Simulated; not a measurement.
## Two runs on LiHg

The cell is COD entry 9008816, as deposited and not checked against the literature; nothing was relaxed. The listed cell was then made from it by scaling, straining or moving an atom.

First run: DFT, PBE, PAW with the program's default frozen-core files, scalar-relativistic.

Command: `dft run input.yaml --threads 1 --pin off --max-ram 2048MiB --backend cpu --events-out ev --progress --plain --runs-dir out` The run took 2.8 s on 1 thread of AMD EPYC 9R14 (Zen 4), with other jobs on the host.

```yaml
crystal:
  lattice:
    - [3.2312773708, 0.0, 0.0]
    - [0.0, 3.2312773708, 0.0]
    - [0.0, 0.0, 3.2312773708]
  atoms:
    - { symbol: Li, position: [0.0, 0.0, 0.0] }
    - { symbol: Hg, position: [0.5, 0.5, 0.5] }
kpoints:
  mp_grid: { grid: [12, 12, 12] }
scf:
  occupations: { method: fermi_dirac, width: 0.05 }
hamiltonian:
  xc: pbe
  pseudopotentials: { kind: paw }
output:
  forces: true
  stress: true
  eigenvalues: true
  efg: { contact_densities: true }
```

Result: converged; pressure 4.05 GPa; 6 SCF iterations.

Spin–orbit coupling is left out, though it moves levels of the heavy atoms by tenths of an eV or more.

The input is then changed:

```diff
@@ -13,5 +13,5 @@
 hamiltonian:
   xc: pbe
-  pseudopotentials: { kind: paw }
+  pseudopotentials: { kind: nc, accuracy: standard }
 output:
   forces: true
```

(1) Predict the outcome of the changed run.

## Answers

(1) It was refused before any iteration. The program says:
```
Error: output.efg without hamiltonian.pseudopotentials.kind: paw|paw_fr|all_electron or hamiltonian.pseudopotentials.kind: all_electron — the all-electron EFG reconstruction needs the PAW one-centre densities; drop the efg request, or set kind: paw (paw_fr under spin-orbit coupling) (under a functional that reads the kinetic-energy density, kind: paw is refused in some combinations and carries risks of its own in the rest: see hamiltonian.xc for the refusals and hamiltonian.pseudopotentials.kind for the risks, both in the input reference; kind: paw is refused beside gw.static_remainder)
```
